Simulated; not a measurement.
## Debugging a calculation of Al2O3

Intended: Al2O3, PBE, plane waves and PAW. The input:

```yaml
crystal:
  lattice:
    - [2.3988000139, 1.3849478338, 4.4627087]
    - [-2.3988000139, 1.3849478338, 4.4627087]
    - [0.0, -2.7698956675, 4.4627087]
  atoms:
    - { symbol: Al, position: [0.0, 0.0, 0.0] }
    - { symbol: Al, position: [0.5, 0.5, 0.5] }
    - { symbol: Al, position: [0.69319815, 0.69319815, 0.69319815] }
    - { symbol: Al, position: [0.30680185, 0.30680185, 0.30680185] }
    - { symbol: O, position: [0.39603771, 0.10797252, 0.72036147] }
    - { symbol: O, position: [0.89202748, 0.27963853, 0.60396229] }
    - { symbol: O, position: [0.27963853, 0.60396229, 0.89202748] }
    - { symbol: O, position: [0.72036147, 0.39603771, 0.10797252] }
    - { symbol: O, position: [0.10797252, 0.72036147, 0.39603771] }
    - { symbol: O, position: [0.60396229, 0.89202748, 0.27963853] }
basis:
  ecutwfc: 420
kpoints:
  mp_grid: { grid: [6, 6, 6] }
hamiltonian:
  xc: pbe
scf:
  occupations: { method: gaussian, width: 0.02 }
  max_iter: 2
  convergence: { accept_max_iter: true }
  initial_density: { chi_scale: 0, normalization: atom }
output:
  forces: true
  stress: true
  eigenvalues: true
```

Command:

```bash
dft run input.yaml --threads 2 --pin off --max-ram 5120MiB --backend cpu --events-out ev --progress --plain --runs-dir out
```

From the log (HF is the Harris–Foulkes energy, dr2 the density residual in eV):

```text
Warning: output.stress: scf.convergence.accept_max_iter lets an SCF close with its threshold on dr2 unmet. What such a close leaves in the stress no threshold then bounds, and a free energy that looks settled does not show it. To mend it, remove scf.convergence.accept_max_iter
Pseudopotential: Al, paw, valence charge 3, recommended cutoff 420 eV (normal)
Pseudopotential: O, paw, valence charge 6, recommended cutoff 420 eV (normal)
Crystal: 10 atoms, lattice volume = 88.956 Å³
Basis set: ecut = 420 eV, 1725 PW (Γ), exchange–correlation on 72×72×72 points (8 copies of the dense FFT grid, shifted against one another)
Bands: 34, of which v1, the nominal top of the filled ones, is band 24 counted from 1 (23 counted from 0)
Symmetry: 6 space group operations
Space group: R-3 (ITA 148), of the structure as read, at distance tolerance 4.5e-5 Å
k-points: 40 of 216
Initial density: superposition of atomic densities
SCF iter   1: HF=-5576.923178 eV  Δρ=1.76e-1  dr2=2.58e1
SCF iter   2: F=-5568.793953 eV  HF=-5569.135229 eV  Δρ=5.39e-2  dr2=1.29e0
stopped at the declared iteration budget: scf.max_iter = 2 spent with dr2 = 1.3e0 eV against the standard gate 1.0e-7 eV (scf.convergence.accept_max_iter; the run is reported unconverged — every observable carries the unconverged density's error)
SCF 1 stopped at its iteration budget after 2 iterations (unconverged): F = -5568.793953 eV  dr2 = 1.29e0
SCF stopped at the declared iteration budget after 2 iterations (unconverged)
Free energy (F): -5568.793953 eV
E sigma→0 (E₀):  -5568.793953 eV
Fermi energy:    9.694055 eV
--- Forces (eV/Å), atoms counted from 1 ---
  atom   1  Al     0.00000000     0.00000000    -0.00000000
  atom   2  Al    -0.00000000     0.00000000    -0.00000000
  atom   3  Al     0.00000000    -0.00000000    -0.07759217
  atom   4  Al    -0.00000000     0.00000000     0.07759217
  atom   5  O     -0.08027958     0.04617302    -0.16195097
  atom   6  O     -0.08012680    -0.04643765     0.16195097
  atom   7  O     -0.00015278     0.09261067     0.16195097
  atom   8  O      0.00015278    -0.09261067    -0.16195097
  atom   9  O      0.08012680     0.04643765    -0.16195097
  atom  10  O      0.08027958    -0.04617302     0.16195097
--- Stress (GPa, compression-positive) ---
        7.215544       0.000612      -0.000000
       -0.000612       7.215544      -0.000000
        0.000000      -0.000000       7.040080
  P = ⅓ Tr σ = 7.1571 GPa (71.571 kbar)
```

Question: What is the cause?
A. A cutoff meant in rydberg typed as eV
B. A key that the program doesn't know
C. An atom listed twice
D. No spin polarisation on a magnet
E. An unconverged density accepted at the iteration limit

Answer: E. The numbers come from a density that isn't self-consistent. The cure is a higher limit and no acceptance.

The change to the input (which also takes the starting density of the reference run):

```diff
 scf:
-  max_iter: 2
-  convergence: { accept_max_iter: true }
-  initial_density: { chi_scale: 0, normalization: atom }
```

Result of the mended run: a pressure of 8.02 GPa, a largest force of 0.249 eV/Å, a gap on the mesh of 6.07 eV.

Time of the mended run: 7.8 s on 2 threads of Intel(R) Xeon(R) Processor @ 2.50GHz (Skylake/Cascade Lake) (shared host), peak memory 0.43 GiB.

This form isn't the usual stable structure of the compound.